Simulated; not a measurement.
**LaI: response to strain**

Aim: deform LaI (zz strain of +1 %) and compute stress, forces and field gradients with LAPW, PAW and all-electron datasets made for the crystal.

Method: DFT PBEsol, scalar-relativistic.

**1. The starting structure**

It takes space group P6_3/mmc (No. 194, hexagonal). The conventional cell has a = 3.929 Å, b = 3.929 Å, c = 9.712 Å, α = 90.00°, β = 90.00°, γ = 120.00°. La (site symmetry -3m) has 6 I at 3.32 Å in its first shell of neighbours. I (site symmetry -6m2) has 6 La at 3.32 Å in its first shell of neighbours.

Coordinates:

```xyz
4
Lattice="3.9292 0.0000 0.0000 -1.9646 3.4028 0.0000 0.0000 0.0000 9.7120" Properties=species:S:1:pos:R:3 pbc="T T T"
La    0.0000    0.0000    0.0000
La    0.0000    0.0000    4.8560
I     0.0000    2.2685    2.4280
I     1.9646    1.1343    7.2840
```

Atoms are numbered in the order of the input: La1, La2, I3, I4.

**2. The deformed structure**

Space group P6_3/mmc before, P6_3/mmc after.

**3. Full-potential LAPW**

File input.yaml:

```yaml
crystal:
  lattice:
    - [3.9292012919, 0.0, 0.0]
    - [-1.9646006459, 3.4027881353, 0.0]
    - [0.0, 0.0, 9.80912]
  atoms:
    - { symbol: La, position: [0.0, 0.0, 0.0] }
    - { symbol: La, position: [0.0, 0.0, 0.5] }
    - { symbol: I, position: [0.3333333333, 0.6666666667, 0.25] }
    - { symbol: I, position: [0.6666666667, 0.3333333333, 0.75] }
kpoints:
  mp_grid: { grid: [8, 8, 3] }
  band_path:
    path:
      - [0.0, 0.0, 0.0]
      - [0.5, 0.0, 0.0]
      - [0.3333333333, 0.3333333333, 0.0]
      - [0.0, 0.0, 0.0]
      - [0.0, 0.0, 0.5]
      - [0.5, 0.0, 0.5]
      - [0.3333333333, 0.3333333333, 0.5]
      - [0.0, 0.0, 0.5]
      - [0.5, 0.0, 0.5]
    npoints: 5
scf:
  occupations: { method: fermi_dirac, width: 0.02 }
hamiltonian:
  xc: pbesol
  pseudopotentials: { kind: all_electron, lapw: { basis_error: 0.001 } }
output:
  forces: true
  stress: true
  eigenvalues: true
```

The run is started by

```
dft run input.yaml --threads 1 --pin off --max-ram 4096MiB --backend cpu --events-out ev --progress --plain --runs-dir out
```

Output, shortened:

```text
LAPW: plane waves up to 6.217 Å⁻¹, error target 1.0e-3 eV per atom; small_component_spin mean_spin; I in spheres of 1.661 Å, 25 of its electrons in bands, Dirac shells []; La in spheres of 1.680 Å, 29 of its electrons in bands, Dirac shells []
[...]
Pseudopotentials: kind: all_electron
Pseudopotential: La, LAPW, valence charge 29, Koelling and Harmon's equation, gaussian nucleus
Pseudopotential: I, LAPW, valence charge 25, Koelling and Harmon's equation, gaussian nucleus
Functional definition: PBEsol
[...]
Crystal: 4 atoms, lattice volume = 131.150 Å³
Basis set: ecut = 147.2403759314392 eV, 535 PW (Γ), exchange–correlation at level 2
Bands: 65, of which v1, the nominal top of the filled ones, is band 54 counted from 1 (53 counted from 0)
Symmetry: 24 space group operations
Space group: P63/mmc (ITA 194), of the structure as read, at distance tolerance 5.1e-5 Å
k-points: 20 of 192
[...]
SCF iter   1: F=—  HF=-849166.647301 eV  |F-HF|=—  |Δ(HF+E_count)|=         —  Δρ=1.55e-2  dr2=1.54e0  ethr=1.43e-3  ⟨swp⟩=2.0  Hψ=8087  notcnv=0
[...]
the basis was enlarged: its passes take 408.3 KiB over the memory plan, 1 of 1 planned eigensolver slots
[...]
SCF iter  10: F=-849165.981165 eV  HF=-849165.981165 eV  |F-HF|=5.82e-9  |Δ(HF+E_count)|=   4.84e-8  Δρ=3.79e-6  dr2=3.54e-8  ethr=3.23e-10  ⟨swp⟩=2.9  Hψ=4197  notcnv=0
[...]
NSCF: frozen V_eff on 41 k-points
SCF converged after 10 iterations
Free energy (F): -849165.981165 eV
[...]
E sigma→0 (E₀):  -849165.979192 eV
Entropy (-TS):   -0.003946 eV (-0.986 meV/atom)
Fermi energy:    14.704156 eV
[...]
--- Forces (eV/Å), atoms counted from 1 ---
  atom   1  La    -0.00000000     0.00000000    -0.00000000
  atom   2  La     0.00000000     0.00000000     0.00000000
  atom   3  I     -0.00000000     0.00000000    -0.00000000
  atom   4  I      0.00000000    -0.00000000     0.00000000
[...]
--- Stress (GPa, compression-positive) ---
       -1.698938      -0.000000       0.000000
        0.000000      -1.698938      -0.000000
        0.000000      -0.000000      -3.143615
  P = ⅓ Tr σ = -2.1805 GPa (-21.805 kbar)
--- Band table (eV; the first three rows and the last of 20) ---
[...]
```

Wall time 39 s (1 thread of Arm Neoverse V2, shared host); peak memory 0.39 GiB.

In short: pressure -2.18 GPa; no gap.

**4. Frozen-core PAW**

File input.yaml:

```yaml
crystal:
  lattice:
    - [3.9292012919, 0.0, 0.0]
    - [-1.9646006459, 3.4027881353, 0.0]
    - [0.0, 0.0, 9.80912]
  atoms:
    - { symbol: La, position: [0.0, 0.0, 0.0] }
    - { symbol: La, position: [0.0, 0.0, 0.5] }
    - { symbol: I, position: [0.3333333333, 0.6666666667, 0.25] }
    - { symbol: I, position: [0.6666666667, 0.3333333333, 0.75] }
kpoints:
  mp_grid: { grid: [8, 8, 3] }
scf:
  occupations: { method: fermi_dirac, width: 0.02 }
hamiltonian:
  xc: pbesol
  pseudopotentials: { kind: paw }
output:
  forces: true
  stress: true
  eigenvalues: true
  efg: { contact_densities: true }
```

The run is started by

```
dft run input.yaml --threads 1 --pin off --max-ram 4096MiB --backend cpu --events-out ev --progress --plain --runs-dir out
```

Output, shortened:

```text
I, La: output.efg is read without spin–orbit coupling, which moves field gradients at and beside such atoms by some per cent and up to a factor of two; PAW files take it under magnetization.noncollinear and magnetization.spin_orbit
[...]
Pseudopotentials: kind: paw
Pseudopotential: La, paw, valence charge 11, recommended cutoff 420 eV (normal)
Pseudopotential: I, paw, valence charge 17, recommended cutoff 420 eV (normal)
[... 1 set-up line as earlier in the session ...]
[...]
Crystal: 4 atoms, lattice volume = 131.150 Å³
Basis set: ecut = 420 eV, 2589 PW (Γ), exchange–correlation on 54×54×144 points (8 copies of the dense FFT grid, shifted against one another)
Bands: 34, of which v1, the nominal top of the filled ones, is band 28 counted from 1 (27 counted from 0)
[... 2 set-up lines as earlier in the session ...]
k-points: 20 of 192
[...]
--- Stress (GPa, compression-positive) ---
       -1.718176       0.000000       0.000000
        0.000000      -1.718176      -0.000000
        0.000000      -0.000000      -3.181351
  P = ⅓ Tr σ = -2.2059 GPa (-22.059 kbar)
--- PAW observables at the nuclei: V_zz in 10²¹ V/m², potentials from the cell's mean, atoms counted from 1 ---
  atom   1  La V_zz =    +0.343979   η = 0.0000   by run symmetry: allowed
            electrostatic potential = -9876.186986 V   contact ρ = 2244015.103820 e/Å³
  atom   2  La V_zz =    +0.343979   η = 0.0000   by run symmetry: allowed
            electrostatic potential = -9876.186986 V   contact ρ = 2244015.103820 e/Å³
  atom   3  I  V_zz =   +14.005161   η = 0.0000   by run symmetry: allowed
            electrostatic potential = -8891.851526 V   contact ρ = 1601672.007476 e/Å³
  atom   4  I  V_zz =   +14.005161   η = 0.0000   by run symmetry: allowed
            electrostatic potential = -8891.851526 V   contact ρ = 1601672.007476 e/Å³
--- Band table (eV; the first three rows and the last of 20) ---
[...]
```

It took 8.5 s on 1 thread of Arm Neoverse V2, shared host; peak memory 0.48 GiB.

Read from it: pressure -2.21 GPa; no gap; Vzz La1 0.34 (η = 0.00), I3 14.01 (η = 0.00) (10²¹ V/m²).

**5. Datasets made for this crystal**

input.yaml: that of step 4 with these lines changed.

```diff
@@ -16,3 +16,3 @@
   xc: pbesol
-  pseudopotentials: { kind: paw }
+  pseudopotentials: { kind: all_electron, datasets: crystal }
 output:
```

The run is started by

```
dft run input.yaml --threads 1 --pin off --max-ram 4096MiB --backend cpu --events-out ev --progress --plain --runs-dir out
```

Output, shortened:

```text
[...]
band count auto-derived: 43 (N_el = 36.0; filled up to band 18; 22 by the electrons, moments and atoms)
I, La: output.efg is read without spin–orbit coupling, which moves field gradients at and beside such atoms by some per cent and up to a factor of two; PAW files take it under magnetization.noncollinear and magnetization.spin_orbit
[...]
[... 1 set-up line as earlier in the session ...]
Pseudopotential: La, paw, valence charge 11, recommended cutoff 260 eV (normal), Koelling and Harmon's equation, gaussian nucleus
Pseudopotential: I, paw, valence charge 17, recommended cutoff 260 eV (normal), Koelling and Harmon's equation, gaussian nucleus
[... 1 set-up line as earlier in the session ...]
[...]
Crystal: 4 atoms, lattice volume = 131.150 Å³
Basis set: ecut = 260 eV, 1225 PW (Γ), exchange–correlation on 48×48×108 points (8 copies of the dense FFT grid, shifted against one another)
[...]
       -1.700563       0.000000       0.000000
       -0.000000      -1.700563      -0.000000
        0.000000      -0.000000      -3.145016
  P = ⅓ Tr σ = -2.1820 GPa (-21.820 kbar)
  It holds what live shells' own plane waves past their cutoff add
--- PAW observables at the nuclei: V_zz in 10²¹ V/m², potentials from the cell's mean, atoms counted from 1 ---
  atom   1  La V_zz =    +0.424195   η = 0.0000   by run symmetry: allowed
            electrostatic potential = -9874.061483 V   contact ρ = 2243563.683446 e/Å³
  atom   2  La V_zz =    +0.424195   η = 0.0000   by run symmetry: allowed
            electrostatic potential = -9874.061483 V   contact ρ = 2243563.683446 e/Å³
  atom   3  I  V_zz =   +14.055487   η = 0.0000   by run symmetry: allowed
            electrostatic potential = -8889.834069 V   contact ρ = 1601466.127259 e/Å³
  atom   4  I  V_zz =   +14.055487   η = 0.0000   by run symmetry: allowed
            electrostatic potential = -8889.834069 V   contact ρ = 1601466.127259 e/Å³
--- Band table (eV; the first three rows and the last of 20) ---
[...]
```

Wall time 18 s (1 thread of Arm Neoverse V2, shared host); peak memory 0.76 GiB.

This run gives: pressure -2.18 GPa; no gap; Vzz La1 0.42 (η = 0.00), I3 14.06 (η = 0.00) (10²¹ V/m²).

**6. Stress and forces compared**

Stress (GPa, compression positive):

```csv
method,xx,yy,zz,yz,xz,xy
LAPW,-1.70,-1.70,-3.14,0.00,0.00,0.00
PAW,-1.72,-1.72,-3.18,0.00,0.00,0.00
crystal datasets,-1.70,-1.70,-3.15,0.00,0.00,0.00
```

| method | pressure (GPa) | Vzz La1 (10²¹ V/m²) | Vzz I3 (10²¹ V/m²) | SCF cycles, by the record's count |
| --- | --- | --- | --- | --- |
| LAPW | -2.18 | – | – | 10 |
| PAW | -2.21 | 0.34 | 14.01 | 7 |
| crystal datasets | -2.18 | 0.42 | 14.06 | 9 |

**7. What came out**

```
                                 quantity                                              value
                                 pressure  LAPW -2.18, PAW -2.21, crystal datasets -2.18 GPa
largest shear or deviatoric stress (LAPW)                                           0.96 GPa
```

**Reading.** The largest part of the stress beyond the pressure is 0.96 GPa in size, in the zz component; the atoms are carried along and not relaxed. No run of the undeformed cell stands beside it, so pressure and stress hold what the given cell had before the change, as far as its symmetry allows. PAW: stress within 0.04 GPa of LAPW. Crystal datasets: stress within 0.01 GPa of LAPW. Spin-orbit coupling is left out, though the cell holds La; in elements this heavy it can shift bands and gaps by tenths of an eV.
